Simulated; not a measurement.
**MgSi under changes of volume**

One of the cells (17.707 Å³/atom); the others are scaled copies at fixed shape and fractional positions:

```
Si Mg
1.0
     5.33040   -1.48281    0.00000
     5.33040    1.48281    0.00000
    -1.65271    0.00000    4.48063
Si Mg
2 2
Direct
  0.34752 0.34752 0.15837
  0.65248 0.65248 0.84163
  0.10579 0.10579 0.31405
  0.89421 0.89421 0.68595
```

The cell comes from a database or a generator and needn't be the stable form of this composition.

```yaml
Program: an electronic-structure code
Functional: PBEsol
Potentials_or_basis: built-in PAW
Cutoff: "420 eV (not typed: the program's choice for these potentials)"
k_mesh: 9 × 9 × 6
Occupations: fermi-dirac, width 0.05 eV
Spin: no spin polarisation
```

```tsv
volume (Å³/atom)	energy over the lowest point (meV/atom)	pressure (GPa)	largest force (eV/Å)
16.645	?	?	?
16.999	2.45	1.9	0.090
17.353	0.00	0.4	0.136
17.707	0.68	-1.0	0.178
18.062	4.16	-2.2	0.216
18.416	10.18	-3.3	0.250
18.770	18.48	-4.2	0.282
```

Problem. What does the run at 16.645 Å³/atom give?

Solution. Energy over the lowest point 8.38 meV/atom; pressure 3.5 GPa; largest force 0.040 eV/Å.

Worked out: A Birch-Murnaghan fit of order 3 (a polynomial in V^(-2/3)) to the other rows has its minimum at 17.45 Å³/atom with B0 = V·E''(V) = 67 GPa and B' = 4.1 at fixed shape and positions, which overstates the stiffness. It gives 8.35 meV/atom at 16.645 Å³/atom, against the run's 8.38, and -dE/dV = 3.5 GPa, against 3.5.

Energies are extrapolated to zero smearing.

Caveats: the PAW data sets come from PBE, with cores solved anew for the run's functional, which leaves a small shift of forces and pressure.

Timing: 7 timed runs behind this (PBEsol single point; inputs of 4 atoms) took 4.9 to 7.7 s of wall time each (median 5.8 s), on one thread of Intel Xeon at 2.3 GHz. Launch command: `dft run input.yaml --threads 1 --pin off --max-ram 3584MiB --backend cpu --events-out ev --progress --plain --runs-dir out`. The hosts were shared, so the times are rough. The program was a development build.
